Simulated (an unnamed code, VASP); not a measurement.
One calculation of GaSe, two programs

File run.py:

```python
from ase import Atoms
from ase.calculators.vasp import Vasp
from ase.dft.bandgap import bandgap

atoms = Atoms(
    ['Se', 'Se', 'Ga', 'Ga'],
    cell=[[1.8870902652, 1.0895120726, 8.7046986292], [-1.8870902652, 1.0895120726, 8.7046986292], [0.0, -2.1790241452, 8.7046986292]],
    scaled_positions=[[0.57597467, 0.57597467, 0.57597467], [0.75767237, 0.75767237, 0.75767237], [0.95353952, 0.95353952, 0.95353952], [0.04681344, 0.04681344, 0.04681344]],
    pbc=True,
)
calc = Vasp(
    directory='calc',
    xc='pbe',
    pp='PBE',
    setups='minimal',
    prec='Accurate',
    encut=500,
    ediff=1e-06,
    ismear=0,
    sigma=0.1,
    lreal=False,
    lasph=True,
    nelm=60,
    algo='Normal',
    isif=2,
    lwave=False,
    lcharg=False,
    kpts=[8, 8, 8],
    gamma=True,
)
atoms.calc = calc

print('energy (eV):', atoms.get_potential_energy())
print('free energy (eV):', atoms.get_potential_energy(force_consistent=True))
print('forces (eV/A):')
print(atoms.get_forces())
print('stress (eV/A^3, Voigt):', atoms.get_stress())
print('Fermi level (eV):', calc.get_fermi_level())
gap, top, bottom = bandgap(calc)
print('band gap (eV):', gap, 'from (spin, k, band)', top, 'to', bottom)
```

File input.yaml:

```yaml
crystal:
  lattice:
    - [1.8870902652, 1.0895120726, 8.7046986292]
    - [-1.8870902652, 1.0895120726, 8.7046986292]
    - [0.0, -2.1790241452, 8.7046986292]
  atoms:
    - { symbol: Se, position: [0.57597467, 0.57597467, 0.57597467] }
    - { symbol: Se, position: [0.75767237, 0.75767237, 0.75767237] }
    - { symbol: Ga, position: [0.95353952, 0.95353952, 0.95353952] }
    - { symbol: Ga, position: [0.04681344, 0.04681344, 0.04681344] }
hamiltonian:
  xc: pbe
  pseudopotentials: { kind: paw }
kpoints:
  mp_grid: { grid: [8, 8, 8] }
scf:
  occupations: { method: gaussian, width: 0.1 }
output:
  forces: true
  stress: true
  eigenvalues: true
  write_density: true
  write_potential: true
  elf: true
  volumetric_format: npy
```

Measurements of this composition are mostly on another form, of space group No. 187.

Alike in both runs: task single point; functional PBE; k mesh 8 × 8 × 8; occupations gaussian, width 0.1 eV; no spin polarisation.

```csv
,VASP,unnamed code
version,VASP 6.6.1,unnamed code
potentials or method,"VASP PAW PBE potentials, release 64 (Se, Ga)",unnamed-code PAW
plane-wave cutoff (eV),500,420
valence electrons in the cell,18,58
```

The unnamed code gave:

```
gap on the k mesh at the Fermi level (eV)       : 1.34
least direct gap on the mesh (eV)               : 1.34
pressure (GPa)                                  : 1.9
largest component of the traceless stress (GPa) : 0.00
rms of the force components (eV/Å)              : 0.116
```

Question: Which values does VASP return?

Answer: gap on the k mesh at the Fermi level (eV): 1.35; least direct gap on the mesh (eV): 1.35; pressure (GPa): 2.3; largest component of the traceless stress (GPa): 0.06; rms of the force components (eV/Å): 0.160.

Atom by atom the forces differ by 0.048 eV/Å (rms over components). The two sets of potentials don't hold the same shells in valence.

A k mesh can miss the band edges.

How long it took:

|  | VASP | unnamed code |
| --- | --- | --- |
| wall time | not given | 10 s |
| run on | 1 core | 2 threads |
| processor | Intel Xeon Platinum 8559C (Emerald Rapids) | AMD EPYC 7R13 (Zen 3) |
| launch command | `python run.py` | `dft run input.yaml --threads 2 --pin off --max-ram 5632MiB --backend cpu --events-out ev --progress --plain --runs-dir out` |

Each time is that of a single run on a shared host, so it is rough. A run may also have computed things that aren't shown. The unnamed code was a development build. These times show the scale of the cost.
